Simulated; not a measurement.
# TePtSe (P3m1): a series of runs

One crystal, TePtSe, is run at these levels: LDA+U; tasks: single point.

Everything below comes from runs of the program. Logs are shortened: lines on timing, memory, paths and dates and some standing lists are left out, and cuts for length are marked.

**1. Starting point**

It takes space group P3m1 (No. 156, trigonal). Conventional cell: a = 3.908 Å, b = 3.908 Å, c = 5.342 Å, α = 90.00°, β = 90.00°, γ = 120.00°. Pt (site symmetry 3m) is surrounded by 3 Se at 2.59 Å and 3 Te at 2.65 Å. Around Se (site symmetry 3m) lie 3 Pt at 2.59 Å. Te (site symmetry 3m) is surrounded by 3 Pt at 2.65 Å.

The cell comes from a database or a generator and needn't be the stable form of this composition.

**2. Single point, LDA+U, collinear spin, random start**

input.yaml reads:

```yaml
crystal:
  lattice:
    - [3.9076679, 0.0, 0.0]
    - [-1.95383395, 3.38413967, 0.0]
    - [0.0, 0.0, 5.34241515]
  atoms:
    - { symbol: Pt, position: [0.3333333333, 0.6666666667, 0.99248566], spin: 0.35 }
    - { symbol: Se, position: [0.6666666667, 0.3333333333, 0.75489867] }
    - { symbol: Te, position: [0.0, 0.0, 0.25261467] }
hamiltonian:
  xc: lda
  pseudopotentials: { kind: paw }
  hubbard: { sites: [{ species: Pt, l: d, u_eff: 8.0 }] }
magnetization:
  spin_polarized: true
kpoints:
  mp_grid: { grid: [6, 6, 4] }
scf:
  occupations: { method: gaussian, width: 0.05 }
output:
  forces: true
  stress: true
  eigenvalues: true
```

Potentials or basis: built-in PAW.

Launch:

```bash
> dft run input.yaml --threads 2 --pin off --max-ram 5632MiB --backend cpu --events-out ev --progress --plain --runs-dir out
```

The log of the run:

```text
Warning: RAYON_NUM_THREADS=2 ignored (pool sized by the plan → 2); use --threads N
Pt: projections on atomic orbitals take those of the free atom [Kr 4d10 4f14] 5s2 5p6 5d9 6s1, of charge +0.00 (hamiltonian.pseudopotentials.projection_atoms); the dataset's partial waves leave at most 9.1e-5 of an orbital's norm unspanned inside its sphere
Se: projections on atomic orbitals take those of the free atom [Ar] 3d10 4s2 4p4, of charge +0.00 (hamiltonian.pseudopotentials.projection_atoms); the dataset's partial waves leave at most 2.3e-6 of an orbital's norm unspanned inside its sphere
Te: projections on atomic orbitals take those of the free atom [Kr] 4d10 5s2 5p4, of charge +0.00 (hamiltonian.pseudopotentials.projection_atoms); the dataset's partial waves leave at most 7.8e-6 of an orbital's norm unspanned inside its sphere
Engine: dft, x86_64-unknown-linux-gnu
Pseudopotentials: kind: paw
Pseudopotential: Pt, paw, valence charge 18, recommended cutoff 420 eV (normal), Pt.paw
Pseudopotential: Se, paw, valence charge 16, recommended cutoff 420 eV (normal), Se.paw
Pseudopotential: Te, paw, valence charge 16, recommended cutoff 420 eV (normal), Te.paw
Functional definition: SPW92
  exchange = slater_x
  correlation = pw_c
Crystal: 3 atoms, lattice volume = 70.649 Å³
Basis set: ecut = 420 eV, 1397 PW (Γ)
Bands: 31, of which v1, the nominal top of the filled ones, is band 25 counted from 1 (24 counted from 0)
Symmetry: 6 space group operations
Space group: P3m1 (ITA 156), of the structure as read, at distance tolerance 4.1e-5 Å
Magnetic group: BNS 156.49 (UNI 1279), of the structure as read, at distance tolerance 4.1e-5 Å
k-points: 24 of 144 (time reversal used)
Non-local potential: Pt, projectors of the file, l = 0: 3, l = 1: 2, l = 2: 2, l = 3: 1
Non-local potential: Se, projectors of the file, l = 0: 2, l = 1: 2, l = 2: 3, l = 3: 1
Non-local potential: Te, projectors of the file, l = 0: 2, l = 1: 2, l = 2: 2, l = 3: 2
PAW form: soft (Blöchl's): semilocal exchange-correlation on the pseudo side does not see the compensation charge
PAW frozen core: Pt, regenerated for the run's functional, and the local potential with it (the file was generated under x = pbe(κ = 0.804, μ = 0.2195149727645171), c = pbe(β = 0.06672455060314922))
PAW frozen core: Se, regenerated for the run's functional, and the local potential with it (the file was generated under x = pbe(κ = 0.804, μ = 0.2195149727645171), c = pbe(β = 0.06672455060314922))
PAW frozen core: Te, regenerated for the run's functional, and the local potential with it (the file was generated under x = pbe(κ = 0.804, μ = 0.2195149727645171), c = pbe(β = 0.06672455060314922))
PAW one-centre angular grid: Pt, 590 points (default); XC on 64 Gauss nodes
PAW one-centre angular grid: Se, 590 points (default); XC on 64 Gauss nodes
PAW one-centre angular grid: Te, 590 points (default); XC on 64 Gauss nodes
Initial density: superposition of atomic densities (chi_scale 0.1, normalization cell)
Starting moments: Σ|m| = 0.35 μB on 1 of 3 sites
Initial wavefunctions: pseudopotential atomic-orbital guess
Functional: x = slater, c = lda
iter 1 solved again at ethr=1.79e-3 eV; its pass at ethr=3.10e-3 eV (dr2=8.96e-1 eV) is discarded
[... 27 lines left out ...]
preconditioner: auto → Resta (q_TF=auto, 2.576 Å⁻¹)  ε∞=4.6  [insulator: Δε(μ)=0.066 eV  Ē_g=10.849 eV  σ=0.050 eV  W_gap=0.65  n_scr=22 (ndim 8)  ℏωp=20.7 eV  f_vac=0.016  D(μ)=1.26/eV (n_scr^D=2)  ε∞_Penn≈4.6]
spin=Collinear: Resta preconditioning applied to the charge; magnetization (m = ρ↑ − ρ↓) channel mixes plain (no charge-response kernel on spin).
SCF iter   2: F=—  HF=-24453.056806 eV  |F-HF|=—  |Δ(HF+E_count)|=   1.56e-1  Δρ=2.13e-2 (↑2.13e-2 ↓1.97e-2)  dr2=3.53e-1  dr2_m=1.81e-1  M=0.130 μB ∫|m|=0.299 μB  β_m=0.30  ethr=1.72e-3  ⟨swp⟩=2.0  Hψ=1770  notcnv=0
SCF iter   3: F=—  HF=-24453.121900 eV  |F-HF|=—  |Δ(HF+E_count)|=   6.51e-2  Δρ=1.36e-2 (↑1.36e-2 ↓1.29e-2)  dr2=4.26e-2  dr2_m=1.01e-1  M=0.102 μB ∫|m|=0.264 μB  β_m=0.30  ethr=7.05e-4  ⟨swp⟩=2.5  Hψ=2102  notcnv=0  defer=82
SCF iter   4: F=—  HF=-24453.201645 eV  |F-HF|=—  |Δ(HF+E_count)|=   7.97e-2  Δρ=9.61e-3 (↑9.50e-3 ↓9.61e-3)  dr2=2.34e-3  dr2_m=5.84e-2  M=0.076 μB ∫|m|=0.235 μB  β_m=0.30  ethr=8.52e-5  ⟨swp⟩=2.1  Hψ=2082  notcnv=0  defer=84
SCF iter   5: F=—  HF=-24453.251839 eV  |F-HF|=—  |Δ(HF+E_count)|=   5.02e-2  Δρ=7.44e-3 (↑7.44e-3 ↓7.12e-3)  dr2=2.33e-3  dr2_m=3.38e-2  M=0.070 μB ∫|m|=0.202 μB  β_m=0.30  ethr=4.68e-6  ⟨swp⟩=2.2  Hψ=2115  notcnv=0  defer=84
SCF iter   6: F=—  HF=-24453.279776 eV  |F-HF|=—  |Δ(HF+E_count)|=   2.79e-2  Δρ=5.61e-3 (↑5.61e-3 ↓5.53e-3)  dr2=6.13e-4  dr2_m=1.99e-2  M=0.069 μB ∫|m|=0.172 μB  β_m=0.30  ethr=4.65e-6  ⟨swp⟩=1.8  Hψ=1943  notcnv=0  defer=83
SCF iter   7: F=—  HF=-24453.295775 eV  |F-HF|=—  |Δ(HF+E_count)|=   1.60e-2  Δρ=4.53e-3 (↑4.07e-3 ↓4.53e-3)  dr2=3.88e-4  dr2_m=1.20e-2  M=0.069 μB ∫|m|=0.147 μB  β_m=0.30  ethr=1.23e-6  ⟨swp⟩=2.2  Hψ=2488  notcnv=0  defer=83
Mixer restart at iter 7: flushing history
spin-set hold released at iteration 7 (site moments contracting): the magnetisation degrees of freedom join the quasi-Newton model from the next iteration; the mixer history was flushed
SCF iter   8: F=—  HF=-24453.304856 eV  |F-HF|=—  |Δ(HF+E_count)|=   9.08e-3  Δρ=3.44e-3 (↑3.44e-3 ↓3.29e-3)  dr2=6.96e-5  dr2_m=7.33e-3  M=0.067 μB ∫|m|=0.128 μB  β_m=0.65  ethr=7.76e-7  ⟨swp⟩=2.1  Hψ=1965  notcnv=0  defer=83
SCF iter   9: F=—  HF=-24453.319618 eV  |F-HF|=—  |Δ(HF+E_count)|=   1.48e-2  Δρ=1.04e-3 (↑6.87e-4 ↓1.04e-3)  dr2=4.60e-4  dr2_m=4.09e-4  M=0.048 μB ∫|m|=0.062 μB  β_m=0.66  ethr=1.39e-7  ⟨swp⟩=2.9  Hψ=3037  notcnv=0  defer=83
SCF iter  10: F=—  HF=-24453.320429 eV  |F-HF|=—  |Δ(HF+E_count)|=   8.11e-4  Δρ=5.00e-4 (↑5.00e-4 ↓4.50e-4)  dr2=2.08e-5  dr2_m=1.42e-4  M=0.037 μB ∫|m|=0.044 μB  β_m=0.83  ethr=1.39e-7  ⟨swp⟩=2.1  Hψ=2888  notcnv=0  defer=81
SCF iter  11: F=—  HF=-24453.321162 eV  |F-HF|=—  |Δ(HF+E_count)|=   7.33e-4  Δρ=2.23e-4 (↑1.56e-4 ↓2.23e-4)  dr2=1.01e-4  dr2_m=1.09e-5  M=0.013 μB ∫|m|=0.015 μB  β_m=0.83  ethr=4.16e-8  ⟨swp⟩=3.0  Hψ=2863  notcnv=0  defer=81
SCF iter  12: F=—  HF=-24453.321184 eV  |F-HF|=—  |Δ(HF+E_count)|=   2.29e-5  Δρ=1.08e-4 (↑6.91e-5 ↓1.08e-4)  dr2=1.80e-5  dr2_m=3.01e-6  M=0.006 μB ∫|m|=0.007 μB  β_m=0.87  ethr=4.16e-8  ⟨swp⟩=2.0  Hψ=2468  notcnv=0  defer=81
SCF iter  13: F=—  HF=-24453.321190 eV  |F-HF|=—  |Δ(HF+E_count)|=   5.63e-6  Δρ=3.52e-5 (↑3.52e-5 ↓2.57e-5)  dr2=8.28e-7  dr2_m=4.87e-7  M=0.002 μB ∫|m|=0.003 μB  β_m=0.93  ethr=3.59e-8  ⟨swp⟩=2.2  Hψ=2425  notcnv=0  defer=81
iter 14 did not close the SCF: its close was put off for a magnetic moment that had not settled (scf_convergence_deferred on its scf_iter line)
SCF iter  14: F=-24453.321191 eV  HF=-24453.321191 eV  |F-HF|=3.78e-8  |Δ(HF+E_count)|=   1.26e-6  Δρ=1.09e-5 (↑1.09e-5 ↓9.85e-6)  dr2=3.48e-8  dr2_m=6.47e-8  M=0.001 μB ∫|m|=0.001 μB  β_m=0.97  ethr=2.00e-10  ⟨swp⟩=2.0  Hψ=4712  notcnv=0
iter 15 did not close the SCF: its close was put off for a magnetic moment that had not settled (scf_convergence_deferred on its scf_iter line)
SCF iter  15: F=-24453.321192 eV  HF=-24453.321192 eV  |F-HF|=1.32e-8  |Δ(HF+E_count)|=   1.49e-7  Δρ=1.87e-6 (↑1.82e-6 ↓1.87e-6)  dr2=3.43e-9  dr2_m=1.61e-9  M=0.000 μB ∫|m|=0.000 μB  β_m=0.85  ethr=6.95e-11  ⟨swp⟩=1.2  Hψ=4161  notcnv=0
iter 16 did not close the SCF: its close was put off for a magnetic moment that had not settled (scf_convergence_deferred on its scf_iter line)
SCF iter  16: F=-24453.321192 eV  HF=-24453.321192 eV  |F-HF|=3.64e-12  |Δ(HF+E_count)|=   5.10e-9  Δρ=5.20e-7 (↑5.20e-7 ↓3.72e-7)  dr2=2.93e-10  dr2_m=5.51e-11  M=-0.000 μB ∫|m|=0.000 μB  β_m=0.93  ethr=6.87e-12  ⟨swp⟩=1.0  Hψ=4098  notcnv=0
SCF iter  17: F=-24453.321192 eV  HF=-24453.321192 eV  |F-HF|=3.64e-12  |Δ(HF+E_count)|=  2.07e-10  Δρ=8.18e-8 (↑7.42e-8 ↓8.18e-8)  dr2=1.11e-11  dr2_m=1.43e-12  M=-0.000 μB ∫|m|=0.000 μB  ethr=1.00e-12  ⟨swp⟩=1.3  Hψ=3846  notcnv=0
SCF 2 converged in 17 iterations: F = -24453.321192 eV  dr2 = 1.11e-11
WARN: the starting moments were not kept: the SCF closed with an absolute magnetisation of 5.7e-6 μB, where they sum to 0.35 μB in size (1 site). That is at most 0.1 of that sum. Measured as dr2_m measures the in/out step, that magnetisation stands 9.2e-12 eV from none, at or under the dr2_threshold of 1.0e-7 eV: it is no larger than a step whose dr2_m would equal this threshold. The system may hold no moment; this SCF shows only that its start led to no more than that. To try another start: raise the starting moments (crystal.atoms[].spin, magnetization.per_species, magnetization.initial_magnetization, or on a non-collinear deck that types none of these the spinor_matrix: blocks that start its atoms; where the total moment is fixed, keep their sum and leave initial_magnetization as it is; typed ones take the place of any that the run laid by itself, positive ones on a crystal's lanthanoids without a Hubbard term where scf.initial_density.shell_occupations: [] is typed) or, if the notice of its spin-set hold's release reads "site moments contracting" or "site moments show no strong build", lengthen the hold (scf.mixing.spin_hold: { on: { confirm: 4 } }). Each may lead to a state that holds a moment. A second SCF, from the converged charge density, with the starting moments and any scf.initial_density.shell_occupations laid on it anew, would have followed, and was not run: the deck does not ask for one (magnetization.retry_lost_moments is false, the default). To let it run, set magnetization.retry_lost_moments: true and run the deck again, where that key's refused combinations let it; where memory then withholds it, that run's warning says so.
SCF converged after 16 iterations
Magnetization: 0.0000 μB (25.0000 up, 25.0000 down)
Absolute magnetization: 0.0000 μB (∫|ρ↑−ρ↓|, with the PAW one-centre terms)
Spin contamination: 0.0000 ħ² per cell (⟨S²⟩ above its minimum at these occupations)
Per-site moments (μB) at R_I (Å): [(3.3930697106452818e-6, 1.0678133597925847), (-5.54532145103306e-7, 1.0678133597925847), (-6.338082157944179e-7, 1.0930292594855195)]
Free energy (F): -24453.321192 eV
Harris-Foulkes:  -24453.321192 eV  (|F-HF|=2.11e-10)
Internal energy: -24453.318770 eV  (E = F + TS)
E sigma→0 (E₀):  -24453.319981 eV
Entropy (-TS):   -0.002421 eV (-0.807 meV/atom)
Fermi energy:    11.913542 eV
--- Per-component energies (eV) ---
  E_band       = -903.876198
  E_kinetic    = 943.007391
  E_local      = -5958.383432  (includes V_loc(G=0)·N_el)
  E_nonlocal   = -684.081289
  E_hartree    = 2900.450504
  E_xc         = -488.145901
  E_vxc        = -506.539936  (∫ρ·V_xc dr)
  E_hubbard    = 2.892948  (on-site DFT+U / exact-exchange correction)
  E_vhub       = -30.708182  (the Hubbard potential's part of the band-sum identity)
  E_paw        = -15517.206941  (= ΣΔE_a)
  E_vpaw       = -468.071628  (= ΣTr[D̂ρ^β])
  E_aug_tail   = -0.000618  (compensation charges beyond the density's cutoff)
  E_ewald      = -5655.211324
  E_core_change = 3.359893  (= ΣΔE_core)
  E_smearing   = -0.002421  (= −TS)
  E_closure    = -0.000000  (closes the sum)
  Σ components = -24453.321192   (vs F -24453.321192, Δ=0.00e0)
--- Forces (eV/Å), atoms counted from 1 ---
  atom   1  Pt     0.00000000    -0.00000000     0.00648530
  atom   2  Se     0.00000000    -0.00000000    -0.03716994
  atom   3  Te     0.00000000     0.00000000     0.03068807
  max |Σ_I F_I| component: 3.42e-6 eV/Å
--- Stress (GPa, compression-positive) ---
       -3.164979       0.000000       0.000000
        0.000000      -3.164979       0.000000
        0.000000       0.000000      -5.399856
  P = ⅓ Tr σ = -3.9099 GPa (-39.099 kbar)
--- Band table (eV; the first three rows and the last of 48) ---
  k-point 0 ↑: bands = ["-85.5864", "-39.8222", "-39.8222", "-39.7453", "-36.4812", "-36.4777", "-36.4777", "-36.4638", "-36.4638", "-25.5312", "-25.5312", "-25.5213", "-25.5213", "-25.5184", "-2.4978", "0.3203", "4.2280", "4.8852", "4.8852", "6.0650", "6.0650", "8.2190", "11.4191", "11.4191", "12.7828", "13.2609", "13.2609", "15.2567", "16.5352", "18.9251", "18.9251"]
  k-point 1 ↑: bands = ["-85.5864", "-39.8222", "-39.8222", "-39.7453", "-36.4813", "-36.4777", "-36.4777", "-36.4638", "-36.4638", "-25.5312", "-25.5312", "-25.5213", "-25.5213", "-25.5184", "-2.3207", "-0.1452", "4.6794", "4.9022", "4.9022", "6.0497", "6.0497", "8.5456", "11.1813", "11.1813", "11.5518", "13.6775", "13.6775", "15.9214", "17.3886", "18.7042", "18.7042"]
  k-point 2 ↑: bands = ["-85.5864", "-39.8222", "-39.8222", "-39.7453", "-36.4813", "-36.4777", "-36.4777", "-36.4638", "-36.4638", "-25.5312", "-25.5312", "-25.5213", "-25.5213", "-25.5184", "-2.0702", "-0.6330", "4.9193", "4.9193", "5.0810", "6.0347", "6.0347", "9.3722", "10.0904", "10.9932", "10.9932", "14.0834", "14.0834", "16.7041", "18.1409", "18.4077", "18.4077"]
  k-point 23 ↓: bands = ["-85.5863", "-39.8263", "-39.8260", "-39.7450", "-36.4812", "-36.4779", "-36.4772", "-36.4640", "-36.4635", "-25.5290", "-25.5273", "-25.5205", "-25.5198", "-25.5150", "-1.3833", "0.0930", "4.7101", "4.9013", "5.8799", "6.5095", "6.8982", "7.0153", "8.3547", "8.5120", "8.5213", "13.5108", "14.1655", "17.8735", "18.3751", "19.3558", "19.6477"]
Occupation matrices written to <dir>
```

Wall time 19 s (2 threads of Intel Xeon Platinum 8259CL at 2.50GHz (Skylake/Cascade Lake), shared host); peak memory 0.48 GiB.

Results:

- Free energy: -24453.3212 eV
- Pressure: -3.9 GPa
- Largest force: 0.037 eV/Å
- Band gap on the k mesh: none (metal or under the smearing width)
- Net moment: 0.00 μB per cell
- Absolute moment: 0.00 μB per cell

Forces in eV/Å, atoms in the order of the input:
```
Pt   0.000  0.000  0.006
Se   0.000  0.000 -0.037
Te   0.000  0.000  0.031
```

Levels at points of the mesh, in eV from the Fermi level:
Spin up:
```csv
k point,band 22,band 23,band 24,band 25,band 26,band 27,band 28,band 29
"(0.00, 0.00, 0.00)",-3.69,-0.49,-0.49,0.87,1.35,1.35,3.34,4.62
"(0.00, 0.00, -0.50)",-2.54,-1.82,-0.92,-0.92,2.17,2.17,4.79,6.23
"(0.00, -0.50, 0.00)",-3.64,-3.45,-3.14,-2.88,0.34,2.21,4.44,5.79
"(0.00, -0.50, -0.50)",-4.85,-4.30,-2.19,-0.90,0.78,1.26,4.21,4.71
```
Spin down:
```tsv
k point	band 23	band 24	band 25	band 26	band 27	band 28
(0.00, 0.00, 0.00)	-0.49	-0.49	0.87	1.35	1.35	3.34
(0.00, 0.00, -0.50)	-1.82	-0.92	-0.92	2.17	2.17	4.79
(0.00, -0.50, 0.00)	-3.45	-3.14	-2.88	0.34	2.21	4.44
(0.00, -0.50, -0.50)	-4.30	-2.19	-0.90	0.78	1.26	4.21
```

Eigenvalues of the final occupation matrices:
```csv
site,spin,trace,eigenvalues
site 1,1,4.56,0.81 0.81 0.98 0.98 0.98
site 1,2,4.56,0.81 0.81 0.98 0.98 0.98
```

Caveat: the magnetic or orbital state may not be the lowest; the PAW data sets come from PBE, with cores solved anew for the run's functional, which leaves a small shift of forces and pressure; the starting moments weren't kept.

**3. Single point, LDA+U, collinear spin, ferromagnetic start**

input.yaml reads:

```yaml
crystal:
  lattice:
    - [3.9076679, 0.0, 0.0]
    - [-1.95383395, 3.38413967, 0.0]
    - [0.0, 0.0, 5.34241515]
  atoms:
    - { symbol: Pt, position: [0.3333333333, 0.6666666667, 0.99248566], spin: 0.5 }
    - { symbol: Se, position: [0.6666666667, 0.3333333333, 0.75489867] }
    - { symbol: Te, position: [0.0, 0.0, 0.25261467] }
hamiltonian:
  xc: lda
  pseudopotentials: { kind: paw }
  hubbard: { sites: [{ species: Pt, l: d, u_eff: 5.0 }] }
magnetization:
  spin_polarized: true
kpoints:
  mp_grid: { grid: [6, 6, 4] }
scf:
  occupations: { method: gaussian, width: 0.05 }
output:
  forces: true
  stress: true
  eigenvalues: true
  write_density: true
  write_potential: true
  elf: true
  volumetric_format: npy
```

Potentials or basis: built-in PAW.

Launch:

```bash
> dft run input.yaml --threads 2 --pin off --max-ram 5632MiB --backend cpu --events-out ev --progress --plain --runs-dir out
```

It took 11 s on 2 threads of Intel Xeon Platinum 8259CL at 2.50GHz (Skylake/Cascade Lake), shared host; peak memory 0.49 GiB.

Results (log left out):

| Item | Value |
| --- | --- |
| Free energy | -24454.4597 eV |
| Pressure | -4.3 GPa |
| Largest force | 0.072 eV/Å |
| Band gap on the k mesh | none (metal or under the smearing width) |
| Net moment | 0.00 μB per cell |
| Absolute moment | 0.00 μB per cell |

Forces on the atoms (eV/Å):
```
Pt   0.000  0.000 -0.035
Se   0.000  0.000  0.072
Te   0.000  0.000 -0.037
```

Stress tensor (GPa, compression positive):
```
-3.80  0.00  0.00
 0.00 -3.80  0.00
 0.00  0.00 -5.30
```

Levels at points of the mesh, in eV from the Fermi level:
Spin up:
| k point | band 21 | band 22 | band 23 | band 24 | band 25 | band 26 | band 27 | band 28 | band 29 | band 30 |
| --- | --- | --- | --- | --- | --- | --- | --- | --- | --- | --- |
| (0.00, 0.00, 0.00) | -5.13 | -3.41 | -0.61 | -0.61 | 0.79 | 1.36 | 1.36 | 3.18 | 4.47 | 6.83 |
| (0.00, 0.00, -0.50) | -5.16 | -2.62 | -1.83 | -1.03 | -1.03 | 2.17 | 2.17 | 4.61 | 6.06 | 6.29 |
| (0.00, -0.50, 0.00) | -4.59 | -3.72 | -3.39 | -3.17 | -3.01 | 0.35 | 2.20 | 4.26 | 5.61 | 6.36 |
| (0.00, -0.50, -0.50) | -4.86 | -4.49 | -3.98 | -2.33 | -1.01 | 0.80 | 1.27 | 4.04 | 4.59 | 6.69 |
Spin down:
```
             k point  band 23  band 24  band 25  band 26  band 27  band 28
  (0.00, 0.00, 0.00)    -0.61    -0.61     0.79     1.36     1.36     3.18
 (0.00, 0.00, -0.50)    -1.83    -1.03    -1.03     2.17     2.17     4.61
 (0.00, -0.50, 0.00)    -3.39    -3.17    -3.01     0.35     2.20     4.26
(0.00, -0.50, -0.50)    -3.98    -2.33    -1.01     0.80     1.27     4.04
```

Eigenvalues of the final occupation matrices:
| site | spin | trace | eigenvalues |
| --- | --- | --- | --- |
| site 1 | 1 | 4.51 | 0.78 0.78 0.98 0.98 0.98 |
| site 1 | 2 | 4.51 | 0.78 0.78 0.98 0.98 0.98 |

Caveat: the magnetic or orbital state may not be the lowest; the PAW data sets come from PBE, with cores solved anew for the run's functional, which leaves a small shift of forces and pressure; the starting moments weren't kept. The run has no spin-orbit coupling, so splittings on Pt, Te are missing.
